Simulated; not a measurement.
This script for the Python package of the program (0.2.0) starts 2 runs on HBr, space group Cmc2_1. What input does the engine get in each?

`berry_hbr.py`
```python
"""Change of polarisation in HBr when one atom moves."""

import dft as az
from ase import Atoms
import numpy as np


def main() -> None:
    atoms = Atoms(
        ["H", "H", "Br", "Br"],
        scaled_positions=[
            [0.925, 0.075, 0.179],
            [0.075, 0.925, 0.679],
            [0.75, 0.25, 0.0],
            [0.25, 0.75, 0.5],
        ],
        cell=[
            [3.06, -2.72, 0.0],
            [3.06, 2.72, 0.0],
            [0.0, 0.0, 5.614],
        ],
        pbc=True,
    )
    cell = az.Crystal.from_ase(atoms)

    def solve(structure):
        return (
            structure.calculation()
            .functional("LDA")
            .basis(510)
            .kpoints(4, 4, 4)
            .occupations("fixed")
            .polarization(string_points=8)
            .run()
            .polarization()
        )


    vectors = np.array(cell.lattice.vectors)
    shifted = cell.move(0, to=np.array(cell.sites[0].position) + 0.01 * np.linalg.inv(vectors)[0])
    before, after = solve(cell), solve(shifted)
    for label, p in (("as typed", before), ("shifted", after)):
        print(label, "reduced polarisation:", [round(axis.reduced, 4) for axis in p.axes], "modulo", p.modulus)
    # take the change on the nearest branch, then turn it into a dipole per cell
    change = np.array([b.reduced - a.reduced for a, b in zip(before.axes, after.axes)])
    change -= before.modulus * np.round(change / before.modulus)
    dipole = change @ vectors
    print("dipole change (e A):", np.round(dipole, 4) + 0.0)
    print("column of the Born charge of", cell.sites[0].symbol, "for a shift along x:", np.round(dipole / 0.01, 2) + 0.0)


if __name__ == "__main__":
    main()
```

Run 1:
```yaml
crystal:
  lattice:
    - [3.06, -2.72, 0.0]
    - [3.06, 2.72, 0.0]
    - [0.0, 0.0, 5.614]
  atoms:
    - { symbol: H, position: [0.925, 0.07499999999999998, 0.17899999999999996] }
    - { symbol: H, position: [0.07499999999999998, 0.925, 0.679] }
    - { symbol: Br, position: [0.75, 0.25000000000000006, 0.0] }
    - { symbol: Br, position: [0.25, 0.75, 0.5] }
basis:
  ecutwfc: 510.0
kpoints:
  mp_grid:
    grid: [4, 4, 4]
hamiltonian:
  xc: lda
scf:
  occupations:
    method: fixed
output:
  polarization:
    string_points: 8
```

Run 2, against run 1:
```diff
-    - { symbol: H, position: [0.925, 0.07499999999999998, 0.17899999999999996] }
+    - { symbol: H, position: [0.9266339869281046, 0.07663398692810455, 0.17899999999999996] }
```

```console
$ python berry_hbr.py
as typed reduced polarisation: [8.0, 8.0, 4.1001] modulo 1
shifted reduced polarisation: [8.0002, 8.0002, 4.1001] modulo 1
dipole change (e A): [0.0014 0.     0.    ]
column of the Born charge of H for a shift along x: [0.14 0.   0.  ]
```

Reading the output:
- The structure is a deposited one; some such entries were measured under pressure or heat, so a shift against it needn't be the functional's error alone.
- Polarisation is defined up to a quantum, so only the change along a continuous path has meaning.
- Finished in 32 s on 1 thread of Arm Neoverse V2 (shared host), peak memory 0.44 GiB.
